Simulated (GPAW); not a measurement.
# FeSi2 (Linzhiite) (P4/mmm) in GPAW: relaxation of cell and atoms with PBEsol+D4

Aim: the relaxation of cell and atoms of FeSi2 (Linzhiite) with PBEsol+D4.

All numbers are computed with GPAW 26.7.0; they aren't measurements. Logs are shortened: lines on timing, memory, paths and dates and some standing lists are left out, and cuts for length are marked. The log counts tension as positive stress, the text compression.

## (1) The structure

The structure is tetragonal, space group P4/mmm (No. 123). The conventional cell has a = 2.684 Å, b = 2.684 Å, c = 5.128 Å, α = 90.00°, β = 90.00°, γ = 90.00°. Around Fe (site symmetry 4/mmm) lie 8 Si at 2.35 Å and 4 Fe at 2.68 Å. Si (site symmetry 4mm) is surrounded by 4 Fe at 2.35 Å and 5 Si at 2.36 to 2.68 Å.

## (2) Relaxation of cell and atoms, PBEsol+D4, collinear spin, ferromagnetic start

run.py

```python
from ase import Atoms
from ase.calculators.mixing import SumCalculator
from ase.filters import FrechetCellFilter
from ase.io import write
from ase.optimize import BFGS
from dftd4.ase import DFTD4
from gpaw import GPAW, PW, setup_paths

setup_paths.insert(0, '.')

atoms = Atoms(['Fe', 'Si', 'Si'],
              cell=[[2.684, 0.0, 0.0],
                    [0.0, 2.684, 0.0],
                    [0.0, 0.0, 5.128]],
              scaled_positions=[[0.0, 0.0, 0.0],
                                [0.5, 0.5, 0.73],
                                [0.5, 0.5, 0.27]],
              pbc=True)
atoms.set_initial_magnetic_moments([3.0, 0.0, 0.0])

calc = GPAW(mode=PW(600),
            xc='PBEsol',
            kpts={'size': (7, 7, 4), 'gamma': True},
            occupations={'name': 'fermi-dirac', 'width': 0.05},
            nbands=19,
            convergence={'density': 1e-05, 'forces': 0.0001},
            maxiter=150,
            txt='gpaw.txt')
atoms.calc = SumCalculator([calc, DFTD4(method='pbesol')])
opt = BFGS(FrechetCellFilter(atoms), trajectory='relax.traj', logfile='-')
done = opt.run(fmax=0.02, steps=60)
calc.write('gs.gpw')
write('result.traj', atoms)
print('Converged:', done)
print('Cell:', atoms.cell.cellpar().round(4))
print('Volume:', round(atoms.get_volume(), 4))
print(atoms.get_scaled_positions().round(5))
```

Potentials or basis: PAW data sets generated in the run's folder for this functional, pw.

The run is started by

```
gpaw-setup -f PBEsol Fe Si
OMP_NUM_THREADS=1 python run.py
```

gpaw.txt:

```text
__  _  _
 | _ |_)|_||  |
 |__||  | ||/\| - 26.7.0

Input parameters:
  mode=PW(ecut=600.0),
  convergence={'density': 1e-05, 'forces': 0.0001},
  kpts=MonkhorstPack(size=(7, 7, 4), gamma=True),
  maxiter=150,
  nbands=19,
  occupations=Occupations(name='fermi-dirac', width=0.05),
  xc=XC(name='PBEsol')

Diagonalizing LCAO Hamiltonian
Converting LCAO to pw mode
   .------.
  /|      |
 * |      |
 | | Si   |
 | |      |
 | | Si   |
 | .------.
 |/      /
 Fe-----*

Atoms  # Å, Bohr magnetons
|   | symbol |        x |        y |        z |    initial magnetic moments |
|---|--------|----------|----------|----------|-----------------------------|
| 0 |     Fe | 0.000000 | 0.000000 | 0.000000 | ( 0.0000,  0.0000,  3.0000) |
| 1 |     Si | 1.342000 | 1.342000 | 3.743440 | ( 0.0000,  0.0000,  0.0000) |
| 2 |     Si | 1.342000 | 1.342000 | 1.384560 | ( 0.0000,  0.0000,  0.0000) |

Unit cell  # Å
| periodic |        x |        y |        z |  lengths |    angles |
|----------|----------|----------|----------|----------|-----------|
|      yes | 2.684000 | 0.000000 | 0.000000 | 2.684000 | 90.000000 |
|      yes | 0.000000 | 2.684000 | 0.000000 | 2.684000 | 90.000000 |
|      yes | 0.000000 | 0.000000 | 5.128000 | 5.128000 | 90.000000 |

Number of symmetries: 16
Symmetry operations  # r_c * U_cc + t_c -> r_c
|    | kind |            matrix            |
|----|------|------------------------------|
|  0 |  E   |  1, 0, 0,  0, 1, 0,  0, 0, 1 |
|  1 |  σ   |  1, 0, 0,  0, 1, 0,  0, 0,-1 |
|  2 |  σ   |  1, 0, 0,  0,-1, 0,  0, 0, 1 |
|  3 |  C2  |  1, 0, 0,  0,-1, 0,  0, 0,-1 |
|  4 |  σ   |  0, 1, 0,  1, 0, 0,  0, 0, 1 |
|  5 |  C2  |  0, 1, 0,  1, 0, 0,  0, 0,-1 |
|  6 |  C4  |  0, 1, 0, -1, 0, 0,  0, 0, 1 |
|  7 |  S4  |  0, 1, 0, -1, 0, 0,  0, 0,-1 |
|  8 |  C4  |  0,-1, 0,  1, 0, 0,  0, 0, 1 |
[... 210 lines left out ...]
No gap
No difference between direct/indirect transitions

Stress tensor  # eV/Ang^3
|         x |         y |        z |
|-----------|-----------|----------|
| -0.011586 |  0.000000 | 0.000000 |
|  0.000000 | -0.011586 | 0.000000 |
|  0.000000 |  0.000000 | 0.006836 |

Forces  # eV/Ang
|       x |       y |        z |
|---------|---------|----------|
| 0.00000 | 0.00000 |  0.00000 |  # Fe   0
| 0.00000 | 0.00000 | -0.39593 |  # Si   1
| 0.00000 | 0.00000 |  0.39593 |  # Si   2

Interpolating wave functions to new cell
[... 5 lines left out ...]
       Fe

Atoms  # Å, Bohr magnetons
|   | symbol |        x |         y |        z |    initial magnetic moments |
|---|--------|----------|-----------|----------|-----------------------------|
| 0 |     Fe | 0.000000 | -0.000000 | 0.000000 | ( 0.0000,  0.0000,  0.1520) |
| 1 |     Si | 1.341374 |  1.341374 | 3.731911 | ( 0.0000,  0.0000, -0.0038) |
| 2 |     Si | 1.341374 |  1.341374 | 1.388005 | ( 0.0000,  0.0000, -0.0038) |

Unit cell  # Å
| periodic |        x |         y |         z |  lengths |    angles |
|----------|----------|-----------|-----------|----------|-----------|
|      yes | 2.682748 |  0.000000 |  0.000000 | 2.682748 | 90.000000 |
|      yes | 0.000000 |  2.682748 | -0.000000 | 2.682748 | 90.000000 |
|      yes | 0.000000 | -0.000000 |  5.119915 | 5.119915 | 90.000000 |

Number of symmetries: 16
Symmetry operations  # r_c * U_cc + t_c -> r_c
|    | kind |            matrix            |
|----|------|------------------------------|
|  0 |  E   |  1, 0, 0,  0, 1, 0,  0, 0, 1 |
|  1 |  σ   |  1, 0, 0,  0, 1, 0,  0, 0,-1 |
|  2 |  σ   |  1, 0, 0,  0,-1, 0,  0, 0, 1 |
|  3 |  C2  |  1, 0, 0,  0,-1, 0,  0, 0,-1 |
|  4 |  σ   |  0, 1, 0,  1, 0, 0,  0, 0, 1 |
|  5 |  C2  |  0, 1, 0,  1, 0, 0,  0, 0,-1 |
|  6 |  C4  |  0, 1, 0, -1, 0, 0,  0, 0, 1 |
|  7 |  S4  |  0, 1, 0, -1, 0, 0,  0, 0,-1 |
|  8 |  C4  |  0,-1, 0,  1, 0, 0,  0, 0, 1 |
[... 208 lines left out ...]
No gap
No difference between direct/indirect transitions

Stress tensor  # eV/Ang^3
|         x |         y |        z |
|-----------|-----------|----------|
| -0.011585 |  0.000000 | 0.000000 |
|  0.000000 | -0.011585 | 0.000000 |
|  0.000000 |  0.000000 | 0.001480 |

Forces  # eV/Ang
|       x |       y |        z |
|---------|---------|----------|
| 0.00000 | 0.00000 |  0.00000 |  # Fe   0
| 0.00000 | 0.00000 | -0.22805 |  # Si   1
| 0.00000 | 0.00000 |  0.22805 |  # Si   2

Interpolating wave functions to new cell
[... 7 lines left out ...]
Atoms  # Å, Bohr magnetons
|   | symbol |         x |         y |        z |    initial magnetic moments |
|---|--------|-----------|-----------|----------|-----------------------------|
| 0 |     Fe | -0.000000 | -0.000000 | 0.000000 | ( 0.0000,  0.0000,  0.1439) |
| 1 |     Si |  1.339496 |  1.339496 | 3.707861 | ( 0.0000,  0.0000, -0.0036) |
| 2 |     Si |  1.339496 |  1.339496 | 1.392599 | ( 0.0000,  0.0000, -0.0036) |

Unit cell  # Å
| periodic |         x |        y |         z |  lengths |    angles |
|----------|-----------|----------|-----------|----------|-----------|
|      yes |  2.678993 | 0.000000 | -0.000000 | 2.678993 | 90.000000 |
|      yes |  0.000000 | 2.678993 |  0.000000 | 2.678993 | 90.000000 |
|      yes | -0.000000 | 0.000000 |  5.100460 | 5.100460 | 90.000000 |

Number of symmetries: 16
Symmetry operations  # r_c * U_cc + t_c -> r_c
|    | kind |            matrix            |
|----|------|------------------------------|
|  0 |  E   |  1, 0, 0,  0, 1, 0,  0, 0, 1 |
|  1 |  σ   |  1, 0, 0,  0, 1, 0,  0, 0,-1 |
|  2 |  σ   |  1, 0, 0,  0,-1, 0,  0, 0, 1 |
|  3 |  C2  |  1, 0, 0,  0,-1, 0,  0, 0,-1 |
|  4 |  σ   |  0, 1, 0,  1, 0, 0,  0, 0, 1 |
|  5 |  C2  |  0, 1, 0,  1, 0, 0,  0, 0,-1 |
|  6 |  C4  |  0, 1, 0, -1, 0, 0,  0, 0, 1 |
|  7 |  S4  |  0, 1, 0, -1, 0, 0,  0, 0,-1 |
|  8 |  C4  |  0,-1, 0,  1, 0, 0,  0, 0, 1 |
[... 211 lines left out ...]
Stress tensor  # eV/Ang^3
|         x |         y |         z |
|-----------|-----------|-----------|
| -0.014089 |  0.000000 |  0.000000 |
|  0.000000 | -0.014089 |  0.000000 |
|  0.000000 |  0.000000 | -0.013111 |

Forces  # eV/Ang
|        x |        y |        z |
|----------|----------|----------|
| -0.00000 |  0.00000 |  0.00000 |  # Fe   0
|  0.00000 |  0.00000 |  0.07876 |  # Si   1
|  0.00000 | -0.00000 | -0.07876 |  # Si   2

Interpolating wave functions to new cell
[... 7 lines left out ...]
Atoms  # Å, Bohr magnetons
|   | symbol |         x |         y |        z |    initial magnetic moments |
|---|--------|-----------|-----------|----------|-----------------------------|
| 0 |     Fe | -0.000000 | -0.000000 | 0.000000 | ( 0.0000,  0.0000,  0.1286) |
| 1 |     Si |  1.338980 |  1.338980 | 3.706280 | ( 0.0000,  0.0000, -0.0032) |
| 2 |     Si |  1.338980 |  1.338980 | 1.391202 | ( 0.0000,  0.0000, -0.0032) |

Unit cell  # Å
| periodic |        x |         y |        z |  lengths |    angles |
|----------|----------|-----------|----------|----------|-----------|
|      yes | 2.677961 | -0.000000 | 0.000000 | 2.677961 | 90.000000 |
|      yes | 0.000000 |  2.677961 | 0.000000 | 2.677961 | 90.000000 |
|      yes | 0.000000 |  0.000000 | 5.097482 | 5.097482 | 90.000000 |

Number of symmetries: 16
Symmetry operations  # r_c * U_cc + t_c -> r_c
|    | kind |            matrix            |
|----|------|------------------------------|
|  0 |  E   |  1, 0, 0,  0, 1, 0,  0, 0, 1 |
|  1 |  σ   |  1, 0, 0,  0, 1, 0,  0, 0,-1 |
|  2 |  σ   |  1, 0, 0,  0,-1, 0,  0, 0, 1 |
|  3 |  C2  |  1, 0, 0,  0,-1, 0,  0, 0,-1 |
|  4 |  σ   |  0, 1, 0,  1, 0, 0,  0, 0, 1 |
|  5 |  C2  |  0, 1, 0,  1, 0, 0,  0, 0,-1 |
|  6 |  C4  |  0, 1, 0, -1, 0, 0,  0, 0, 1 |
|  7 |  S4  |  0, 1, 0, -1, 0, 0,  0, 0,-1 |
|  8 |  C4  |  0,-1, 0,  1, 0, 0,  0, 0, 1 |
[... 207 lines left out ...]
Stress tensor  # eV/Ang^3
|         x |         y |         z |
|-----------|-----------|-----------|
| -0.015935 | -0.000000 |  0.000000 |
| -0.000000 | -0.015935 |  0.000000 |
|  0.000000 |  0.000000 | -0.015370 |

Forces  # eV/Ang
|       x |        y |        z |
|---------|----------|----------|
| 0.00000 |  0.00000 |  0.00000 |  # Fe   0
| 0.00000 |  0.00000 |  0.05483 |  # Si   1
| 0.00000 | -0.00000 | -0.05483 |  # Si   2

Interpolating wave functions to new cell
[... 7 lines left out ...]
Atoms  # Å, Bohr magnetons
|   | symbol |         x |         y |        z |    initial magnetic moments |
|---|--------|-----------|-----------|----------|-----------------------------|
| 0 |     Fe | -0.000000 | -0.000000 | 0.000000 | ( 0.0000,  0.0000,  0.1284) |
| 1 |     Si |  1.337828 |  1.337828 | 3.702817 | ( 0.0000,  0.0000, -0.0032) |
| 2 |     Si |  1.337828 |  1.337828 | 1.387985 | ( 0.0000,  0.0000, -0.0032) |

Unit cell  # Å
| periodic |        x |        y |        z |  lengths |    angles |
|----------|----------|----------|----------|----------|-----------|
|      yes | 2.675656 | 0.000000 | 0.000000 | 2.675656 | 90.000000 |
|      yes | 0.000000 | 2.675656 | 0.000000 | 2.675656 | 90.000000 |
|      yes | 0.000000 | 0.000000 | 5.090802 | 5.090802 | 90.000000 |

Number of symmetries: 16
Symmetry operations  # r_c * U_cc + t_c -> r_c
|    | kind |            matrix            |
|----|------|------------------------------|
|  0 |  E   |  1, 0, 0,  0, 1, 0,  0, 0, 1 |
|  1 |  σ   |  1, 0, 0,  0, 1, 0,  0, 0,-1 |
|  2 |  σ   |  1, 0, 0,  0,-1, 0,  0, 0, 1 |
|  3 |  C2  |  1, 0, 0,  0,-1, 0,  0, 0,-1 |
|  4 |  σ   |  0, 1, 0,  1, 0, 0,  0, 0, 1 |
|  5 |  C2  |  0, 1, 0,  1, 0, 0,  0, 0,-1 |
|  6 |  C4  |  0, 1, 0, -1, 0, 0,  0, 0, 1 |
|  7 |  S4  |  0, 1, 0, -1, 0, 0,  0, 0,-1 |
|  8 |  C4  |  0,-1, 0,  1, 0, 0,  0, 0, 1 |
[... 208 lines left out ...]
Stress tensor  # eV/Ang^3
|         x |         y |         z |
|-----------|-----------|-----------|
| -0.020140 |  0.000000 |  0.000000 |
|  0.000000 | -0.020140 |  0.000000 |
|  0.000000 |  0.000000 | -0.020466 |

Forces  # eV/Ang
|       x |        y |        z |
|---------|----------|----------|
| 0.00000 |  0.00000 |  0.00000 |  # Fe   0
| 0.00000 | -0.00000 | -0.00216 |  # Si   1
| 0.00000 |  0.00000 |  0.00216 |  # Si   2

# Writing to gs.gpw (mode='')
```

It took 2.6 min on 1 thread of Arm Neoverse V1, shared host; peak memory 0.26 GiB.

What came out:

| Quantity | Value |
| --- | --- |
| Free energy | -23.4034 eV |
| Relaxed volume | 12.15 Å³/atom |
| Relaxed cell | a = 2.676 Å, b = 2.676 Å, c = 5.091 Å, α = 90.00°, β = 90.00°, γ = 90.00° |
| Space group after relaxing (to 0.05 Å) | P4/mmm (No. 123) |
| Energy gained by relaxing | 3.2 meV/atom |
| Ionic steps | 5 |
| Pressure after relaxing | 0.0 GPa |
| Band gap on the k mesh | none (metal or under the smearing width) |
| Net moment | 0.12 μB per cell |
| Site moments | Fe +0.13; Si -0.00 μB |
| Dispersion energy per atom | -0.264 eV |

Step by step:
| step | energy change (eV) | largest force (eV/Å) | pressure (GPa) | volume (Å³) |
| --- | --- | --- | --- | --- |
| 1 | 0.0000 | 0.3946 | -2.29 | 36.94 |
| 2 | -0.0051 | 0.2265 | -2.02 | 36.85 |
| 3 | -0.0090 | 0.0806 | -1.01 | 36.61 |
| 4 | -0.0093 | 0.0567 | -0.70 | 36.56 |
| 5 | -0.0096 | 0.0003 | 0.01 | 36.45 |

Final structure:
```
Fe Si
1.0
     2.67566    0.00000    0.00000
     0.00000    2.67566    0.00000
     0.00000    0.00000    5.09080
Fe Si
1 2
Direct
  0.00000 0.00000 0.00000
  0.50000 0.50000 0.72735
  0.50000 0.50000 0.27265
```

Caveat: each step starts from the last one's moments, so a moment once lost doesn't come back; the real-space grid changes only in steps as the cell moves; pairwise dispersion overbinds metals, which lowers pressure and volume.
